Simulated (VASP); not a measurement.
Here is a VASP 6.6.1 calculation.

File POSCAR:

```
GaAs                                    
1.0
    3.9536922184     -0.0000000000      0.0000000000
   -1.9768461092      3.4239979063     -0.0000000000
    0.0000000000      0.0000000000      6.5198347210
  Ga              As            
     2     2
Direct
     0.3333333300000021    0.6666666699999979    0.0000435332289679
     0.6666666699999979    0.3333333300000021    0.5000435332289679
     0.3333333300000021    0.6666666699999979    0.3739564667710344
     0.6666666699999979    0.3333333300000021    0.8739564667710344
```

File INCAR.step1:

```
PREC     = Accurate       # precision mode
ENCUT    = 520            # plane-wave cutoff, eV
EDIFF    = 1E-7           # SCF threshold, eV
ISMEAR   = 0              # smearing method
SIGMA    = 0.02           # smearing width, eV
LREAL    = F              # projectors in reciprocal space
LASPH    = T              # aspherical terms in the spheres
NELM     = 60             # most SCF steps
ALGO     = Normal         # electronic algorithm
ISIF     = 2              # what is computed and relaxed
LWAVE    = F              # write WAVECAR
LCHARG   = T              # write CHGCAR
GGA      = CA             # functional
```

The input KPOINTS.step1:

```
regular mesh
0
Gamma
  9 9 6
```

File INCAR.step2:

```
PREC     = Accurate       # precision mode
ENCUT    = 520            # plane-wave cutoff, eV
EDIFF    = 1E-7           # SCF threshold, eV
ISMEAR   = 0              # smearing method
SIGMA    = 0.05           # smearing width, eV
LREAL    = F              # projectors in reciprocal space
LASPH    = T              # aspherical terms in the spheres
NELM     = 60             # most SCF steps
ALGO     = Normal         # electronic algorithm
ISIF     = 2              # what is computed and relaxed
LWAVE    = F              # write WAVECAR
LCHARG   = F              # write CHGCAR
GGA      = CA             # functional
ICHARG   = 11             # starting density
```

KPOINTS.step2

```
path GMKGALHA,LM,KH
10
line-mode
reciprocal
 0.0000000000  0.0000000000  0.0000000000  G
 0.5000000000  0.0000000000  0.0000000000  M

 0.5000000000  0.0000000000  0.0000000000  M
 0.3333333333  0.3333333333  0.0000000000  K

 0.3333333333  0.3333333333  0.0000000000  K
 0.0000000000  0.0000000000  0.0000000000  G

 0.0000000000  0.0000000000  0.0000000000  G
 0.0000000000  0.0000000000  0.5000000000  A

 0.0000000000  0.0000000000  0.5000000000  A
 0.5000000000  0.0000000000  0.5000000000  L

 0.5000000000  0.0000000000  0.5000000000  L
 0.3333333333  0.3333333333  0.5000000000  H

 0.3333333333  0.3333333333  0.5000000000  H
 0.0000000000  0.0000000000  0.5000000000  A

 0.5000000000  0.0000000000  0.5000000000  L
 0.5000000000  0.0000000000  0.0000000000  M

 0.3333333333  0.3333333333  0.0000000000  K
 0.3333333333  0.3333333333  0.5000000000  H
```

Potentials or basis: VASP PAW LDA potentials, release 64 (Ga_d, As).

The run is started by

```bash
$ cat potpaw_LDA.64/Ga_d/POTCAR potpaw_LDA.64/As/POTCAR > POTCAR
$ cp INCAR.step1 INCAR
$ cp KPOINTS.step1 KPOINTS
$ mpirun -np 1 vasp_std > vasp.out
$ cp INCAR.step2 INCAR
$ cp KPOINTS.step2 KPOINTS
$ mpirun -np 1 vasp_std > vasp.out
```

**Question.** Predict the band gap along the path.

**Answer.** 0.51 eV, direct.

**Question.** Predict the band gap on the k mesh.

**Answer.** 0.51 eV, direct.

Levels at the corners of the path, in eV from the valence-band top:
```tsv
point	band 15	band 16	band 17	band 18	band 19	band 20	band 21	band 22
Γ	-1.30	-0.20	0.00	0.00	0.51	0.64	3.42	3.42
M	-4.30	-2.84	-2.56	-1.28	1.18	2.27	3.69	4.50
M	-4.30	-2.84	-2.56	-1.28	1.18	2.27	3.69	4.50
K	-4.76	-3.22	-3.22	-2.96	2.02	4.79	4.79	6.31
K	-4.76	-3.22	-3.22	-2.96	2.02	4.79	4.79	6.31
Γ	-1.30	-0.20	0.00	0.00	0.51	0.64	3.42	3.42
Γ	-1.30	-0.20	0.00	0.00	0.51	0.64	3.42	3.42
A	-0.75	-0.75	-0.75	-0.75	1.40	1.40	4.26	4.26
A	-0.75	-0.75	-0.75	-0.75	1.40	1.40	4.26	4.26
L	-2.31	-2.31	-2.19	-2.19	1.18	1.18	2.81	2.81
L	-2.31	-2.31	-2.19	-2.19	1.18	1.18	2.81	2.81
H	-4.04	-4.04	-1.83	-1.83	1.98	1.98	4.61	4.61
H	-4.04	-4.04	-1.83	-1.83	1.98	1.98	4.61	4.61
A	-0.75	-0.75	-0.75	-0.75	1.40	1.40	4.26	4.26
L	-2.31	-2.31	-2.19	-2.19	1.18	1.18	2.81	2.81
M	-4.30	-2.84	-2.56	-1.28	1.18	2.27	3.69	4.50
K	-4.76	-3.22	-3.22	-2.96	2.02	4.79	4.79	6.31
H	-4.04	-4.04	-1.83	-1.83	1.98	1.98	4.61	4.61
```

Caveat: the log is that of the step along the path at fixed density, whose energy, stress, charges and moments have no meaning.

The LDA band structure behind this (4 atoms in its input) needed 4.3 min of wall time on one MPI rank of AMD EPYC 7R43 (Zen 3). The host was shared, so the time is rough.
